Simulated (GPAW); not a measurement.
Input of a GPAW 26.7.0 run:

Contents of run.py:

```python
from ase import Atoms
from ase.dft.bandgap import bandgap
from ase.io import write
from ase.units import GPa
from gpaw import GPAW, PW, setup_paths

setup_paths.insert(0, '.')

atoms = Atoms(['S', 'S', 'S', 'Mg'],
              cell=[[4.23063406, 0.0, 0.0],
                    [0.0, 4.83044563, 0.0],
                    [0.0, 0.0, 3.66443496]],
              scaled_positions=[[0.5, 0.5, 0.65472022],
                                [0.0, 0.0, 0.34525177],
                                [0.5, 0.0, 0.55686382],
                                [0.0, 0.5, 0.10983519]],
              pbc=True)

calc = GPAW(mode=PW(800),
            xc='PBEsol',
            kpts={'size': (5, 5, 6), 'gamma': True},
            occupations={'name': 'fermi-dirac', 'width': 0.05},
            nbands=26,
            convergence={'density': 1e-05, 'energy': 1e-05},
            maxiter=150,
            txt='gpaw.txt')
atoms.calc = calc
energy = atoms.get_potential_energy()
forces = atoms.get_forces()
stress = atoms.get_stress()
calc.write('gs.gpw')
write('result.traj', atoms)
print(f'Energy: {energy:.6f} eV')
print('Forces (eV/A):')
print(forces.round(4))
print('Stress (GPa):', (stress / GPa).round(3))
print('Fermi level:', round(calc.get_fermi_level(), 4), 'eV')
print(f'Gap: {bandgap(calc)[0]:.4f} eV, direct: {bandgap(calc, direct=True)[0]:.4f} eV')

path = atoms.cell.bandpath('GXSYGZURTZ,YT,UX,SR', npoints=60, eps=1e-4)
bs_calc = calc.fixed_density(kpts=path, symmetry='off', nbands=42,
                             convergence={'bands': 'CBM+6.0', 'eigenstates': 1e-6}, txt='bands.txt')
bs = bs_calc.band_structure()
bs.write('bs.json')
print(f'Gap on the path: {bandgap(bs_calc)[0]:.4f} eV')
```

Potentials or basis: PAW data sets generated in the run's folder for this functional, pw.

Run with:

```bash
$ gpaw-setup -f PBEsol Mg S
$ OMP_NUM_THREADS=1 python run.py
```

Task: Estimate the band gap along the path.

Result: None (metal or under the smearing width).

Task: Estimate the pressure.

Result: -1.0 GPa.

Task: Predict the largest force.

Result: 0.339 eV/Å.

Stress tensor (GPa, compression positive):
```
 2.83  0.00  0.00
 0.00 -3.89  0.00
 0.00  0.00 -1.84
```

Time and hardware: the PBEsol band structure behind this (4 atoms in its input) took 2.5 min on one thread of Arm Neoverse V1. The host was shared with other jobs.
